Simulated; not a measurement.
Crystal: MnH2O2 (Pyrochroite).

```
CELL_PARAMETERS angstrom
3.25000 0.00000 0.00000
-1.62500 2.81458 0.00000
0.00000 0.00000 4.48000
ATOMIC_POSITIONS crystal
Mn 0.00000 0.00000 0.00000
O 0.66667 0.33333 0.77400
O 0.33333 0.66667 0.22600
H 0.66667 0.33333 0.55400
H 0.33333 0.66667 0.44600
```

Alike in all runs: program unnamed; functional PBE; potentials or basis built-in PAW; cutoff 420 eV (not typed: the program's choice for these potentials); k mesh 8 × 8 × 5; occupations fermi-dirac, width 0.05 eV.

Starts and where they ended:

| start | free energy over the lowest (meV/atom) | net moment (μB) | site or absolute moments (μB) | gap |
| --- | --- | --- | --- | --- |
| collinear spin, ferromagnetic start of up to 3 μB; fixed moment 3 | 214.0 | 3.00 | Mn +2.64; O +0.01; H +0.00 | - |
| collinear spin, ferromagnetic start of up to 4 μB; fixed moment 4 | 115.1 | 4.00 | Mn +3.43; O +0.02; H +0.00 | - |
| collinear spin, ferromagnetic start of up to 8 μB; fixed moment 8 | 2543.1 | 8.00 | Mn +4.23; O +0.40; H +0.03 | - |
| collinear spin, ferromagnetic start of up to 1 μB; fixed moment 1 | 312.4 | 1.00 | Mn +0.89; O -0.01; H +0.00 | - |
| collinear spin, program default start; fixed moment 0 | 366.6 | 0.00 | - | - |
| collinear spin, ferromagnetic start of up to 6 μB; fixed moment 6 | 689.2 | 6.00 | Mn +4.15; O +0.18; H +0.01 | - |
| collinear spin, ferromagnetic start of up to 5 μB; fixed moment 5 | 0.0 | 5.00 | Mn +4.11; O +0.05; H +0.01 | - |
| collinear spin, ferromagnetic start of up to 2 μB; fixed moment 2 | 291.4 | 2.00 | Mn +1.80; O -0.00; H +0.00 | - |

All polarised runs hold their moment fixed, so the table maps the energy against it. A still lower state may exist.

Caveats: the cell is far from rest, so the order of the states can change on relaxing; the total moment is fixed, so each spin has its own Fermi level; a cell with one magnetic atom can't hold antiferromagnetic order, which such compounds often take (some runs); forces of over 1 eV/Å show positions far from the minimum, so gaps and moduli don't describe the material at rest (some runs).

Time and hardware: 8 timed runs behind this (PBE single point; inputs of 5 atoms) took 1.5 to 15 s of wall time each (median 3.4 s), on 2 threads of Intel Xeon Platinum 8259CL (Skylake/Cascade Lake). Launch command: `dft run input.yaml --threads 2 --pin off --max-ram 5632MiB --backend cpu --events-out ev --progress --plain --runs-dir out`. The hosts were shared with other jobs. The program was a development build.
